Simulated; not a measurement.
Runs of the program on LaSb. The structure is cubic, space group Fm-3m (No. 225). Conventional cell: a = 6.490 Å, b = 6.490 Å, c = 6.490 Å, α = 90.00°, β = 90.00°, γ = 90.00°. La (site symmetry m-3m) is surrounded by 6 Sb at 3.25 Å. Sb (site symmetry m-3m) has 6 La at 3.25 Å as nearest neighbours.

```tsv
task	level	potentials or basis	cell	k mesh	cutoff (eV)	smearing	basis error allowed	gap on the mesh (eV)	pressure (GPa)	relaxed volume (Å³/atom)
single point	PBE	all-electron LAPW, scalar-relativistic	as given	7 × 7 × 7	163	gaussian 0.029 eV	0.001 eV/atom	none	1.5	-
relaxation of cell and atoms	PBEsol	all-electron LAPW, scalar-relativistic	relaxed	7 × 7 × 7	-	fermi-dirac 0.05 eV	0.001 eV/atom	-	0.0	33.62
single point	PBEsol	all-electron PAW datasets made for the crystal	as given	6 × 6 × 6	260	fermi-dirac 0.05 eV	-	none	(b)	-
relaxation of cell and atoms	RPBE	all-electron LAPW, scalar-relativistic	relaxed	7 × 7 × 7	-	fermi-dirac 0.05 eV	0.001 eV/atom	-	0.0	(a)
single point	PBE0	all-electron PAW datasets made for the crystal	as given	6 × 6 × 6	290	fermi-dirac 0.05 eV	-	none	1.3	-
```

Alike in all rows: no spin polarisation.

Q: Estimate the missing entries.

A: (a) 36.14; (b) -0.9.

Caveats: the k mesh is thin for a metal, which can move the energy by tens of meV per atom (some runs); the program warned that the printed levels may be off, so bands, gaps and densities of states are rough (some runs).

A k mesh can miss the band edges, and the runs leave out spin-orbit coupling on La, Sb.

A gap of «none» marks a metal or a gap under the smearing width.

The runs don't all hold the same shells in valence.

Wall times with 2 atoms in the input: PBE single point, 3.5 s; PBEsol single point, 5.5 s; PBEsol cell relaxation, 9.6 s; RPBE cell relaxation, 13 s; PBE0 single point, 5.6 min. They ran on 2 threads of various AMD EPYC and Arm Neoverse processors. Launch command of the longest: `dft run input.yaml --threads 2 --pin off --max-ram 8192MiB --backend cpu --events-out ev --progress --plain --runs-dir out`. This isn't a like-for-like benchmark. The hosts were shared, so the times are rough. The program was a development build.
